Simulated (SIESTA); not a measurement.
The system is Mg3Si.

```
Si Mg
1.0
     3.12725    0.00000    0.00000
     0.00000    4.93519    0.00000
     0.00000    0.00000    5.19634
Si Mg
1 3
Cartesian
  1.5636 0.0000 0.8541
  1.5636 2.4676 4.3721
  0.0000 2.4676 1.6965
  0.0000 0.0000 3.4700
```

The cell comes from a database or a generator and needn't be the stable form of this composition.

* Program: SIESTA 5.4.2
* Task: single point
* Functional: PBE
* Potentials or basis: PseudoDojo 0.4 standard (PBE files)
* Basis: DZP (energy shift 0.003 Ry; two zetas on semicore shells)
* Grid cutoff: 800 Ry
* Energy shift: 0.003 Ry
* k mesh: 9 × 6 × 5
* Occupations: fermi-dirac, width 0.05 eV
* Spin: no spin polarisation

On this cell: pressure 1.8 GPa; largest force 0.051 eV/Å; band gap on the k mesh none (metal or under the smearing width).

The same run follows on a disturbed copy (atoms moved at random, drawn with an rms of 0.05 Å):

```
CELL_PARAMETERS angstrom
3.12725 0.00000 0.00000
0.00000 4.93519 0.00000
0.00000 0.00000 5.19634
ATOMIC_POSITIONS crystal
Si 0.50357 0.99138 0.15654
Mg 0.50067 0.50249 0.82933
Mg 0.99832 0.50377 0.32657
Mg 0.00660 0.99714 0.67455
```

What does the disturbed cell give?

The energy (extrapolated to zero smearing) moves by +4.4 meV/atom; pressure 1.9 GPa; largest force 0.278 eV/Å; band gap on the k mesh none (metal or under the smearing width).

Forces on the atoms (eV/Å):
```
Si  -0.005  0.138  0.158
Mg   0.016 -0.155  0.230
Mg   0.015 -0.149 -0.229
Mg  -0.028  0.162 -0.153
```

Stress tensor (GPa, compression positive):
```
 1.42 -0.01  0.06
-0.01  1.91  0.08
 0.06  0.08  2.47
```

Caveats: the basis of atomic orbitals isn't converged, which shifts pressures, moduli and gaps.

Run times: of two timed runs behind this (PBE single point; inputs of 4 atoms), the shorter needed 46 s of wall time and the longer 51 s, on one thread of AMD EPYC 9R45 (Zen 5). Launch command: `siesta < Mg3Si.fdf > Mg3Si.out 2>&1`. The hosts were shared, so the times are rough.
